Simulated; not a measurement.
# AlRh (Pm-3m): reference runs

How does AlRh come out in PBE? The cell is run as given and disturbed.

Everything below comes from runs of the program. Logs are shortened: lines on timing, memory, paths and dates and some standing lists are left out, and cuts for length are marked.

### 1 Starting point

Symmetry: Pm-3m, No. 221, cubic system. Conventional cell: a = 2.977 Å, b = 2.977 Å, c = 2.977 Å, α = 90.00°, β = 90.00°, γ = 90.00°. Around Rh (site symmetry m-3m) lie 8 Al at 2.58 Å. Around Al (site symmetry m-3m) lie 8 Rh at 2.58 Å.

The cell comes from a database or a generator and needn't be the stable form of this composition.

### 2 Single point, PBE

Contents of input.yaml:

```yaml
crystal:
  lattice:
    - [2.97732247, 0.0, 0.0]
    - [0.0, 2.97732247, 0.0]
    - [0.0, 0.0, 2.97732247]
  atoms:
    - { symbol: Rh, position: [0.5, 0.5, 0.5] }
    - { symbol: Al, position: [0.0, 0.0, 0.0] }
hamiltonian:
  xc: pbe
  pseudopotentials: { kind: paw }
kpoints:
  mp_grid: { grid: [9, 9, 9] }
scf:
  occupations: { method: fermi_dirac, width: 0.05 }
output:
  forces: true
  stress: true
  eigenvalues: true
```

Potentials or basis: built-in PAW.

The run is started by

```bash
dft run input.yaml --threads 2 --pin off --max-ram 5120MiB --backend cpu --events-out ev --progress --plain --runs-dir out
```

Standard output:

```text
Warning: RAYON_NUM_THREADS=2 ignored (pool sized by the plan → 2); use --threads N
Engine: dft, aarch64-unknown-linux-gnu
Pseudopotentials: kind: paw
Pseudopotential: Rh, paw, valence charge 17, recommended cutoff 420 eV (normal), Rh.paw
Pseudopotential: Al, paw, valence charge 3, recommended cutoff 420 eV (normal), Al.paw
Functional definition: PBE
  parameter kappa = 0.804
  parameter beta = 0.06672455060314922
  exchange = pbe_x(kappa = kappa, mu = beta*pi^2/3)
  correlation = pbe_c(beta = beta)
Crystal: 2 atoms, lattice volume = 26.392 Å³
Basis set: ecut = 420 eV, 485 PW (Γ), exchange–correlation on 40×40×40 points (8 copies of the dense FFT grid, shifted against one another)
Bands: 14, of which v1, the nominal top of the filled ones, is band 10 counted from 1 (9 counted from 0)
Symmetry: 48 space group operations
Space group: Pm-3m (ITA 221), of the structure as read, at distance tolerance 3.0e-5 Å
k-points: 35 of 729
Non-local potential: Rh, projectors of the file, l = 0: 3, l = 1: 2, l = 2: 2, l = 3: 1
Non-local potential: Al, projectors of the file, l = 0: 2, l = 1: 2, l = 2: 1
PAW form: soft (Blöchl's): semilocal exchange-correlation on the pseudo side does not see the compensation charge
PAW one-centre angular grid: Rh, 590 points (default); XC on 64 Gauss nodes
PAW one-centre angular grid: Al, 110 points (default); XC on 64 Gauss nodes
Initial density: superposition of atomic densities (neutral atoms: chi_scale 0, normalization atom), corrected by the library's trained network
Initial wavefunctions: pseudopotential atomic-orbital guess
Functional: x = pbe(κ = 0.804, μ = 0.2195149727645171), c = pbe(β = 0.06672455060314922)
SCF iter   1: F=—  HF=-6942.539426 eV  |F-HF|=—  |Δ(HF+E_count)|=         —  Δρ=2.24e-3  dr2=7.97e-4  ethr=1.77e-3  ⟨swp⟩=5.1  Hψ=2448  notcnv=0
preconditioner: auto → none  [insulator: Δε(μ)=0.251 eV  Ē_g=9.341 eV  σ=0.050 eV  W_gap=0.79  n_scr=6 (ndim 8)  ℏωp=25.0 eV  f_vac=0.000  D(μ)=0.26/eV (n_scr^D=0)  ε∞_Penn≈8.2]
SCF iter   2: F=—  HF=-6942.540035 eV  |F-HF|=—  |Δ(HF+E_count)|=   6.08e-4  Δρ=8.82e-4  dr2=6.10e-5  ethr=3.99e-6  ⟨swp⟩=2.1  Hψ=1002  notcnv=0
SCF iter   3: F=—  HF=-6942.540010 eV  |F-HF|=—  |Δ(HF+E_count)|=   2.50e-5  Δρ=2.44e-4  dr2=3.70e-6  ethr=3.05e-7  ⟨swp⟩=2.0  Hψ=703  notcnv=0
iter 4 did not close the SCF: its close was put off for the readings that it lacked (scf_convergence_deferred on its scf_iter line)
SCF iter   4: F=-6942.540017 eV  HF=-6942.540017 eV  |F-HF|=3.37e-8  |Δ(HF+E_count)|=   7.49e-6  Δρ=1.87e-5  dr2=1.88e-8  ethr=1.85e-8  ⟨swp⟩=2.7  Hψ=808  notcnv=0
iter 5 did not close the SCF: its close was put off for the readings that it lacked (scf_convergence_deferred on its scf_iter line)
SCF iter   5: F=-6942.540017 eV  HF=-6942.540017 eV  |F-HF|=1.54e-10  |Δ(HF+E_count)|=   3.63e-8  Δρ=2.04e-6  dr2=3.75e-10  ethr=9.39e-11  ⟨swp⟩=2.0  Hψ=717  notcnv=0
SCF iter   6: F=-6942.540017 eV  HF=-6942.540017 eV  |F-HF|=4.55e-12  |Δ(HF+E_count)|=  6.37e-12  Δρ=2.16e-7  dr2=8.26e-12  ethr=1.87e-12  ⟨swp⟩=1.1  Hψ=1496  notcnv=0
SCF 1 converged in 6 iterations: F = -6942.540017 eV  dr2 = 8.26e-12
SCF converged after 6 iterations
Free energy (F): -6942.540017 eV
Harris-Foulkes:  -6942.540017 eV  (|F-HF|=4.55e-12)
Internal energy: -6942.537620 eV  (E = F + TS)
E sigma→0 (E₀):  -6942.538819 eV
Entropy (-TS):   -0.002397 eV (-1.199 meV/atom)
Fermi energy:    17.049785 eV
--- Per-component energies (eV) ---
  E_band       = -144.836315
  E_kinetic    = 603.168887
  E_local      = -2171.606085  (includes V_loc(G=0)·N_el)
  E_nonlocal   = 364.798556
  E_hartree    = 823.098227
  E_xc         = -264.337379
  E_vxc        = -311.131254  (∫ρ·V_xc dr)
  E_paw        = -4055.215366  (= ΣΔE_a)
  E_vpaw       = -276.263618  (= ΣTr[D̂ρ^β])
  E_aug_tail   = 0.000872  (compensation charges beyond the density's cutoff)
  E_ewald      = -2242.445331
  E_smearing   = -0.002397  (= −TS)
  E_closure    = -0.000000  (closes the sum)
  Σ components = -6942.540017   (vs F -6942.540017, Δ=0.00e0)
--- Forces (eV/Å), atoms counted from 1 ---
  atom   1  Rh     0.00000000    -0.00000000     0.00000000
  atom   2  Al    -0.00000000     0.00000000     0.00000000
  max |Σ_I F_I| component: 2.93e-29 eV/Å
--- Stress (GPa, compression-positive) ---
        4.843308      -0.000000       0.000000
        0.000000       4.843308       0.000000
        0.000000       0.000000       4.843308
  P = ⅓ Tr σ = 4.8433 GPa (48.433 kbar)
--- Band table (eV; the first three rows and the last of 35) ---
  k-point 0: bands = ["-61.7420", "-29.6102", "-29.6102", "-29.6102", "6.2732", "12.1438", "12.1438", "15.3968", "15.3968", "15.3968", "22.1739", "22.1739", "22.1739", "26.6387"]
  k-point 1: bands = ["-61.7408", "-29.6277", "-29.6088", "-29.6088", "6.5064", "12.2167", "12.2192", "15.1722", "15.1722", "15.4207", "20.9971", "22.5886", "22.5886", "26.2488"]
  k-point 2: bands = ["-61.7377", "-29.6718", "-29.6051", "-29.6051", "7.1830", "12.3027", "12.4102", "14.6777", "14.6777", "15.4818", "19.1386", "23.6554", "23.6554", "25.3381"]
  k-point 34: bands = ["-61.7124", "-29.7226", "-29.7223", "-29.7223", "11.1147", "11.3184", "11.3184", "16.3360", "16.3360", "18.7895", "19.2646", "20.1690", "20.1690", "24.0681"]
```

Run time: 0.52 s. Hardware: 2 threads of Arm Neoverse V1, shared host; peak memory 0.27 GiB.

Results:

```yaml
Free_energy: -6942.5400 eV
Pressure: 4.8 GPa
Band_gap_on_the_k_mesh: none (metal or under the smearing width)
```

Levels at points of the mesh, in eV from the Fermi level:
```tsv
k point	band 6	band 7	band 8	band 9	band 10	band 11	band 12	band 13	band 14
(0.00, 0.00, 0.00)	-4.91	-4.91	-1.65	-1.65	-1.65	5.12	5.12	5.12	9.59
```

### 3 Single point, PBE (atoms moved at random, drawn with an rms of 0.05 Å)

input.yaml: that of step 2 with these lines changed.

```diff
@@ -6,4 +6,4 @@
   atoms:
-    - { symbol: Rh, position: [0.5, 0.5, 0.5] }
-    - { symbol: Al, position: [0.0, 0.0, 0.0] }
+    - { symbol: Rh, position: [0.524449, 0.522781, 0.511015] }
+    - { symbol: Al, position: [-0.007224, 0.006391, 0.001555] }
 hamiltonian:
```

Potentials or basis: built-in PAW.

The run is started by

```bash
dft run input.yaml --threads 2 --pin off --max-ram 5120MiB --backend cpu --events-out ev --progress --plain --runs-dir out
```

Standard output:

```text
Warning: RAYON_NUM_THREADS=2 ignored (pool sized by the plan → 2); use --threads N
[... 9 set-up lines as earlier in the session ...]
Crystal: 2 atoms, lattice volume = 26.392 Å³
Basis set: ecut = 420 eV, 485 PW (Γ), exchange–correlation on 40×40×40 points (8 copies of the dense FFT grid, shifted against one another)
Bands: 14, of which v1, the nominal top of the filled ones, is band 10 counted from 1 (9 counted from 0)
Symmetry: 1 space group operations
Space group: P1 (ITA 1), of the structure as read, at distance tolerance 3.0e-5 Å
k-points: 365 of 729 (time reversal used)
[... 1 set-up line as earlier in the session ...]
[... 28 lines left out ...]
  E_nonlocal   = 364.889776
  E_hartree    = 823.659061
  E_xc         = -264.378004
  E_vxc        = -311.182288  (∫ρ·V_xc dr)
  E_paw        = -4055.259193  (= ΣΔE_a)
  E_vpaw       = -276.320073  (= ΣTr[D̂ρ^β])
  E_aug_tail   = 0.000867  (compensation charges beyond the density's cutoff)
  E_ewald      = -2241.741985
  E_smearing   = -0.002370  (= −TS)
  E_closure    = 0.000000  (closes the sum)
  Σ components = -6942.499983   (vs F -6942.499983, Δ=0.00e0)
--- Forces (eV/Å), atoms counted from 1 ---
  atom   1  Rh    -0.62797901    -0.33204765    -0.19269196
  atom   2  Al     0.62797443     0.33204405     0.19268982
  max |Σ_I F_I| component: 4.57e-6 eV/Å
--- Stress (GPa, compression-positive) ---
        5.514621       0.733715       0.425936
        0.733715       5.825319       0.225611
        0.425936       0.225611       5.904937
  P = ⅓ Tr σ = 5.7483 GPa (57.483 kbar)
--- Band table (eV; the first three rows and the last of 365) ---
  k-point 0: bands = ["-61.7454", "-29.6190", "-29.6160", "-29.6102", "6.2768", "12.1242", "12.1327", "15.3660", "15.3912", "15.3943", "22.1784", "22.1849", "22.2114", "26.6528"]
  k-point 1: bands = ["-61.7442", "-29.6350", "-29.6160", "-29.6089", "6.5102", "12.1993", "12.2065", "15.1442", "15.1693", "15.4140", "20.9925", "22.5956", "22.6438", "26.2625"]
  k-point 2: bands = ["-61.7411", "-29.6791", "-29.6125", "-29.6053", "7.1871", "12.2886", "12.3965", "14.6533", "14.6750", "15.4734", "19.1348", "23.6663", "23.7027", "25.3481"]
  k-point 364: bands = ["-61.7330", "-29.7515", "-29.6216", "-29.6190", "9.8195", "11.1047", "13.0057", "13.5475", "14.4261", "15.1805", "17.4864", "23.7160", "25.2903", "26.4576"]
```

Run time: 5 s. Hardware: 2 threads of Arm Neoverse V1, shared host; peak memory 0.42 GiB.

What came out:

* Free energy: -6942.5000 eV
* Pressure: 5.7 GPa
* Largest force: 0.736 eV/Å
* Band gap on the k mesh: none (metal or under the smearing width)

Forces in eV/Å, atoms in the order of the input:
```
Rh  -0.628 -0.332 -0.193
Al   0.628  0.332  0.193
```
